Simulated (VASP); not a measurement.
Crystal: TaSe2.

```
Ta Se
1.0
     3.43000    0.00000    0.00000
    -1.71500    2.97047    0.00000
     0.00000    0.00000   12.71000
Ta Se
2 4
Direct
  0.00000 0.00000 0.75000
  0.00000 0.00000 0.25000
  0.66667 0.33333 0.88200
  0.33333 0.66667 0.38200
  0.66667 0.33333 0.61800
  0.33333 0.66667 0.11800
```

```yaml
Program: VASP 6.6.1
Task: relaxation of cell and atoms
Functional: BLYP
Dispersion: D3
Potentials_or_basis: VASP PAW PBE potentials, release 64 (Ta_pv, Se)
Cutoff: 600 eV
k_mesh: 7 × 7 × 2
Occupations: fermi-dirac, width 0.05 eV
Spin: no spin polarisation
```

At the start: pressure 5.6 GPa; volume 21.58 Å³/atom.

**Question.** Where does the relaxation end?

**Answer.** Over 16 steps the energy falls by 24.2 meV/atom and the volume is 23.04 Å³/atom (+6.8 %); space group P6_3/mmc (No. 194, to 0.05 Å).

Step by step:
| step | energy change (eV) | largest force (eV/Å) | pressure (GPa) | volume (Å³) |
| --- | --- | --- | --- | --- |
| 1 | 0.0000 | 0.3554 | 5.61 | 129.50 |
| 2 | 0.0513 | 1.0323 | -5.75 | 144.16 |
| 3 | -0.1181 | 0.3323 | -0.19 | 135.89 |
| 4 | -0.1432 | 0.0466 | -0.04 | 136.89 |
| 5 | -0.1432 | 0.0415 | -0.04 | 136.91 |
| 6 | -0.1435 | 0.0159 | 0.13 | 136.80 |
| 7 | -0.1435 | 0.0076 | 0.19 | 136.76 |
| 8 | -0.1436 | 0.0100 | 0.18 | 136.84 |
| 9 | -0.1441 | 0.0169 | 0.12 | 137.08 |
| 10 | -0.1446 | 0.0309 | 0.03 | 137.57 |
| 11 | -0.1446 | 0.0367 | -0.02 | 137.77 |
| 12 | -0.1449 | 0.0114 | 0.04 | 137.96 |
| 13 | -0.1449 | 0.0018 | 0.06 | 138.03 |
| 14 | -0.1449 | 0.0178 | 0.10 | 138.17 |
| 15 | -0.1449 | 0.0041 | 0.07 | 138.07 |
| 16 | -0.1450 | 0.0039 | -0.03 | 138.24 |

Final structure:
```
Ta Se
1.0
     3.52676    0.00000    0.00000
    -1.76338    3.05426    0.00000
     0.00000    0.00000   12.83412
Ta Se
2 4
Direct
  0.00000 0.00000 0.75000
  0.00000 0.00000 0.25000
  0.66667 0.33333 0.88026
  0.33333 0.66667 0.38026
  0.66667 0.33333 0.61974
  0.33333 0.66667 0.11974
```

Caveat: the PAW data sets were made with another functional, which shifts forces and pressure a little.

Time and hardware: the BLYP+D3 cell relaxation behind this (6 atoms in its input) took 16 min (wall time) on one MPI rank of Intel Xeon Platinum 8488C (Sapphire Rapids). Command: `mpirun -np 1 vasp_std > vasp.out`. The host was shared with other jobs, which can slow a run.
